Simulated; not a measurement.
One structure, 3 elements: AlGa3N4, AlGa3As4, AlGa3Sb4

Plane-wave DFT with scalar-relativistic PAW potentials, cutoff 420 eV, Γ-centred meshes chosen by cell and gap, Gaussian smearing with energies taken to zero width. Every cell was relaxed (cell and atoms) in a run of its own, within the symmetry of its start. Functional: PBEsol.

All members share space group P-43m and the same sites; only the element on one set of sites changes (N, As, Sb). Members needn't be the stable form of their composition. Energies over the elements, where given, are against the elements' standard states in the same functional (H₂, N₂, O₂ and halogens uncorrected, Hg as a solid). The first member:

Space group P-43m (No. 215). a = 4.468 Å, b = 4.468 Å, c = 4.468 Å, α = 90.00°, β = 90.00°, γ = 90.00°
| atom | site | symmetry | x | y | z |
| --- | --- | --- | --- | --- | --- |
| Al | 1a | -43m | 0.0000 | 0.0000 | 0.0000 |
| Ga | 3c | -42.m | 0.5000 | 0.5000 | 0.0000 |
| N | 4e | .3m | 0.7550 | 0.7550 | 0.2450 |

```csv
compound,V (Å³/atom),a (Å),gap on mesh (eV),energy over elements (eV/atom)
AlGa3N4,11.15,4.468,2.29,-0.796
AlGa3Sb4,28.70,6.123,0.28,-0.120
```

**Question.** Predict the member with As.

**Answer.** V (Å³/atom) 22.70, a (Å) 5.663, gap on mesh (eV) 0.75, energy over elements (eV/atom) -0.344. Interpolating linearly in period between N and Sb would give 22.85 Å³/atom (0.7 % too large) and a gap of 0.95 eV, with -0.345 eV/atom over the elements. Over the whole series the volume grows at each step down the group; the gap narrows; binding against the elements weakens. Less electronegative, larger anions gain less from charge transfer and lattice energy, in line with the weaker binding.

Spin-orbit coupling is left out, which matters for the bands of heavy elements.

Timing: 8 timed runs behind this needed 0.42 to 26 s of wall time each (median 5.5 s), on 2 to 4 threads of Arm Neoverse V2 or Intel Xeon Platinum 8488C (Sapphire Rapids), where recorded. Launch command of the longest: `dft run input.yaml --threads 4 --pin off --max-ram 12288MiB --backend cpu --events-out ev --progress --plain --runs-dir out`. Some hosts were shared with other jobs. The program was a development build.
